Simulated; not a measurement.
CsH: a faulty run and its cure

The input below was meant for crystalline CsH, with PBE, plane waves and PAW.

```yaml
crystal:
  lattice:
    - [0.0, 3.188, 3.188]
    - [3.188, 0.0, 3.188]
    - [3.188, 3.188, 0.0]
  atoms:
    - { symbol: Cs, position: [0.0, 0.0, 0.0] }
    - { symbol: H, position: [0.5, 0.5, 0.5] }
basis:
  ecutwfc: 130
kpoints:
  mp_grid: { grid: [8, 8, 8] }
hamiltonian:
  xc: pbe
scf:
  occupations: { method: gaussian, width: 0.02 }
output:
  forces: true
  stress: true
  eigenvalues: true
```

From the log (HF is the Harris–Foulkes energy, dr2 the density residual in eV):

```text
Warning: basis.ecutwfc = 130 eV is below the records' recommended 420 eV, and the density's cutoff is lower with it unless basis.ecutrho_ratio is high enough to keep the records' density cutoff: compare with a run at a higher cutoff
Pseudopotential: Cs, paw, valence charge 9, recommended cutoff 420 eV (normal)
Pseudopotential: H, paw, valence charge 1, recommended cutoff 420 eV (normal)
Crystal: 2 atoms, lattice volume = 64.801 Å³
Basis set: ecut = 130 eV, 229 PW (Γ), exchange–correlation on 36×36×36 points (8 copies of the dense FFT grid, shifted against one another)
Bands: 9, of which v1, the nominal top of the filled ones, is band 5 counted from 1 (4 counted from 0)
Symmetry: 48 space group operations
Space group: Fm-3m (ITA 225), of the structure as read, at distance tolerance 4.0e-5 Å
k-points: 29 of 512
Initial density: superposition of atomic densities, corrected by the library's trained network
SCF iter   1: HF=-5685.257849 eV  Δρ=1.75e-2  dr2=6.01e-2
SCF iter   2: HF=-5685.275346 eV  Δρ=8.02e-3  dr2=9.96e-3
SCF iter   3: HF=-5685.285230 eV  Δρ=1.08e-3  dr2=2.29e-4
SCF iter   4: HF=-5685.285445 eV  Δρ=1.45e-4  dr2=7.57e-6
SCF iter   5: HF=-5685.285449 eV  Δρ=1.85e-5  dr2=1.14e-7
SCF iter   6: F=-5685.285449 eV  HF=-5685.285449 eV  Δρ=1.81e-6  dr2=2.58e-9
SCF 1 converged in 6 iterations: F = -5685.285449 eV  dr2 = 2.58e-9
SCF converged after 6 iterations
Free energy (F): -5685.285449 eV
E sigma→0 (E₀):  -5685.285449 eV
Fermi energy:    4.517835 eV
--- Forces (eV/Å), atoms counted from 1 ---
  atom   1  Cs     0.00000000     0.00000000     0.00000000
  atom   2  H      0.00000000    -0.00000000    -0.00000000
--- Stress (GPa, compression-positive) ---
        0.584276       0.000000      -0.000000
        0.000000       0.584276      -0.000000
        0.000000      -0.000000       0.584276
  P = ⅓ Tr σ = 0.5843 GPa (5.843 kbar)
```

**Question.** The run finished without an error. What is wrong all the same?

**Answer.** The fault is a cutoff far under the potentials' need. The plane waves can't represent the pseudo-wavefunctions. The cure is the recommended cutoff.

The change to the input:

```diff
 basis:
-  ecutwfc: 130
+  ecutwfc: 420
```

Result of the mended run: a pressure of 0.26 GPa, a gap on the mesh of 2.33 eV. The faulty run's energy lay 835 meV per atom higher.

Of two timed runs behind this (PBE single point; inputs of 2 atoms), the shorter took 0.36 s of wall time and the longer 0.77 s, on 2 threads (processor not recorded). The program was a development build.
